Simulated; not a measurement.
BaAs2Pd2:

```
Ba Pd As
1.0
     4.37614    0.00000    0.00000
     0.00000    4.37614    0.00000
     0.00000    0.00000    5.78548
Ba Pd As
1 2 2
Direct
  0.00000 0.00000 0.00000
  0.00000 0.50000 0.50000
  0.50000 0.00000 0.50000
  0.50000 0.50000 0.27529
  0.50000 0.50000 0.72471
```

The cell is a database's computed one.

```yaml
Program: an electronic-structure code
Task: single point
Functional: PBE
Potentials_or_basis: built-in PAW
Cutoff: "420 eV (not typed: the program's choice for these potentials)"
k_mesh: 6 × 6 × 5
Occupations: fermi-dirac, width 0.05 eV
Spin: no spin polarisation
```

On this cell: pressure 2.5 GPa; largest force 0.624 eV/Å; band gap on the k mesh none (metal or under the smearing width).

The same run follows on a disturbed copy (atoms moved at random, drawn with an rms of 0.05 Å):

```
CELL_PARAMETERS angstrom
4.37614 0.00000 0.00000
0.00000 4.37614 0.00000
0.00000 0.00000 5.78548
ATOMIC_POSITIONS crystal
Ba 0.99137 0.99511 0.00294
Pd 0.99513 0.49872 0.50087
Pd 0.49995 0.00331 0.50604
As 0.50577 0.49578 0.27892
As 0.50117 0.49555 0.73553
```

Q: What changes?

A: The energy (extrapolated to zero smearing) moves by +0.0 meV/atom; pressure 1.9 GPa; largest force 0.578 eV/Å; band gap on the k mesh none (metal or under the smearing width).

Forces in eV/Å, atoms in the order of the input:
```
Ba   0.143  0.010  0.011
Pd   0.421  0.021  0.112
Pd  -0.062 -0.367  0.001
As  -0.335  0.165 -0.441
As  -0.167  0.170  0.316
```

Stress tensor (GPa, compression positive):
```
1.98 0.02 0.18
0.02 1.94 0.00
0.18 0.00 1.90
```

Timing: of two timed runs behind this (PBE single point; inputs of 5 atoms), the shorter needed 6.2 s of wall time and the longer 24 s, on 2 threads of Arm Neoverse V1. Launch command: `dft run input.yaml --threads 2 --pin off --max-ram 5120MiB --backend cpu --events-out ev --progress --plain --runs-dir out`. The hosts were shared, so the times are rough. The program was a development build.
